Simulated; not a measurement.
The system is GdSi2Ru2.

```xyz
5
Lattice="-2.0881 2.0881 4.8036 2.0881 -2.0881 4.8036 2.0881 2.0881 -4.8036" Properties=species:S:1:pos:R:3 pbc="T T T"
Gd    0.0000    0.0000    0.0000
Ru    0.0000    2.0881    2.4018
Ru    2.0881    0.0000    2.4018
Si    0.0000    0.0000    6.0861
Si    0.0000    0.0000    3.5210
```

The cell is a database's computed one.

| Property | Result |
| --- | --- |
| Program | unnamed code |
| Task | relaxation of cell and atoms |
| Functional | PBEsol |
| Dispersion | D4 |
| Potentials or basis | built-in PAW |
| Cutoff | 420 eV (not typed: the program's choice for these potentials) |
| k mesh | 9 × 9 × 9 |
| Occupations | fermi-dirac, width 0.05 eV |
| Spin | collinear spin, ferromagnetic start |
| Starting moments | [7.0, 1.0, 1.0, 0.0, 0.0] μB |

At the start: volume 16.76 Å³/atom.

Problem. Where does the relaxation end?

Solution. It ends after 7 steps and the volume is 16.16 Å³/atom (-3.5 %); space group I4/mmm (No. 139, to 0.05 Å); moment 7.09 μB per cell.

Step by step:
```tsv
step	energy change (eV)	largest force (eV/Å)	volume (Å³)
1	0.0000	0.0366	83.78
2	-0.0469	0.0470	79.81
3	-0.0540	0.0268	80.88
4	-0.0541	0.0143	80.82
5	-0.0541	0.0021	80.82
6	-0.0541	0.0000	80.81
7	-0.0533	0.0001	80.81
```

Final structure:
```
Gd Ru Si
1.0
    -2.06245    2.06245    4.74954
     2.06245   -2.06245    4.74954
     2.06245    2.06245   -4.74954
Gd Ru Si
1 2 2
Direct
  0.00000 0.00000 0.00000
  0.75000 0.25000 0.50000
  0.25000 0.75000 0.50000
  0.63109 0.63109 0.00000
  0.36891 0.36891 0.00000
```

Caveat: the plane-wave basis is chosen anew once the cell has moved, so the energies of steps on either side of that aren't comparable; without U or exact exchange the f levels are misplaced, which can shift volumes; pairwise dispersion overbinds metals, which lowers pressure and volume; the PAW data sets come from PBE, with cores solved anew for the run's functional, which leaves a small shift of forces and pressure.

Time and hardware: a run of the PBEsol+D4 cell relaxation behind this (5 atoms in its input) took 3.5 min on one thread of Intel Xeon at 2.3 GHz, with a peak memory of 0.72 GiB. The command was `dft run input.yaml --threads 1 --pin off --max-ram 3584MiB --backend cpu --events-out ev --progress --plain --runs-dir out`. The host was shared, and the program was a development build.
